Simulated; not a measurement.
A 3-atom cell of CaC₂ (Immm) from a materials database, relaxed with r2SCAN in a plane-wave code. It is orthorhombic, Immm (No. 71); conventional cell a = 3.779 Å, b = 4.871 Å, c = 5.330 Å, 16.35 Å³ an atom. Ca has 8 C at 2.62–2.74 Å; C has 1 C at 1.25 Å and 4 Ca at 2.62–2.74 Å.

The axes x, y and z are those of this cell:
```
CELL_PARAMETERS angstrom
-1.88934 2.43537 2.66495
1.88934 -2.43537 2.66495
1.88934 2.43537 -2.66495
ATOMIC_POSITIONS crystal
Ca 0.00000 0.00000 0.00000
C 0.37182 0.50000 0.87182
C 0.62818 0.50000 0.12818
```

Unstrained: With PBE the valence top lies at k = (0.266, -0.271, 0.271) and the conduction bottom at Γ, 2.376 eV higher; the smallest vertical gap, at Γ, is 2.685 eV. The r2SCAN gap is indirect, 2.750 eV (k = (0.266, -0.271, 0.271) to Γ), below the direct gap of 2.976 eV at Γ. The HSE06 gap is direct at Γ: 3.783 eV. Meshes: PBE 8×8×8, r2SCAN 8×8×8, HSE06 6×6×6. Strains are changes of length per length, and xy shears are angles. After each strain the atoms were relaxed again with r2SCAN in this cell and within any symmetry left, so distortions that break it or need a larger cell weren't tested; points keep the names that they have in the unstrained zone. Calculated for a static, non-magnetic cell.

Question: Estimate what isotropic -4.78 % on every length does to the gap.

Answer: PBE: the gap goes from 2.376 to 1.908 eV (-0.468 eV); the edges go from (0.266, -0.271, 0.271) → Γ to (0.255, -0.260, 0.260) → Γ. r2SCAN: the gap goes from 2.750 to 2.266 eV (-0.484 eV); the edges go from (0.266, -0.271, 0.271) → Γ to (0.255, -0.260, 0.260) → Γ. HSE06: the gap goes from 3.783 to 3.326 eV (-0.457 eV); it turns from direct (Γ) to indirect ((0.255, -0.260, 0.260) → Γ). The r2SCAN energy rises by 77.4 meV an atom.

Question: Estimate what uniaxial +2.82 % along y, other directions held does to the gap.

Answer: PBE: the gap goes from 2.376 to 2.412 eV (+0.036 eV); the edges go from (0.266, -0.271, 0.271) → Γ to (0.271, -0.276, 0.276) → Γ. r2SCAN: the gap goes from 2.750 to 2.789 eV (+0.039 eV); the edges go from (0.266, -0.271, 0.271) → Γ to (0.271, -0.276, 0.276) → Γ. HSE06: the gap goes from 3.783 to 3.686 eV (-0.097 eV). The r2SCAN energy rises by 5.7 meV an atom.

Question: Estimate what uniaxial -2.66 % along z, other directions held does to the gap.

Answer: PBE: the gap goes from 2.376 to 2.255 eV (-0.121 eV). r2SCAN: the gap goes from 2.750 to 2.626 eV (-0.124 eV). HSE06: the gap goes from 3.783 to 3.681 eV (-0.102 eV). The r2SCAN energy rises by 5.0 meV an atom.

Question: Estimate what xy shear, engineering strain (angle) +0.58 % does to the gap.

Answer: PBE: the gap goes from 2.376 to 2.377 eV (+0.001 eV); the edges go from (0.266, -0.271, 0.271) → Γ to (0.266, -0.266, 0.271) → Γ. r2SCAN: the gap goes from 2.750 to 2.751 eV (+0.001 eV); the edges go from (0.266, -0.271, 0.271) → Γ to (0.266, -0.266, 0.271) → Γ. HSE06: the gap goes from 3.783 to 3.783 eV (0.000 eV). The r2SCAN energy rises by 0.0 meV an atom.

Where an edge lies off the special points, it is a point of the mesh or the k point where a search put PBE's edge or least direct gap, reused for the other functionals, whose own edges may lie a little apart.

Coordinates of k points refer to the reciprocal vectors of the primitive cell of the runs.

The meshes of the hybrids are coarse, so their gaps aren't converged to the digits shown.

Wall times with 3 atoms in the input: PBE single point (5 runs), 1.2 to 2.1 s each; r2SCAN single point (5 runs), 2.9 to 4.8 s each; HSE06 single point (5 runs), 39 to 53 s each. They ran on 4 threads of Arm Neoverse V1. Launch command: `dft run input.yaml --threads 4 --pin off --max-ram 4608MiB --backend cpu --events-out ev --progress --plain --runs-dir out`. This isn't a like-for-like benchmark. The hosts were shared with other jobs. The program was a development build.
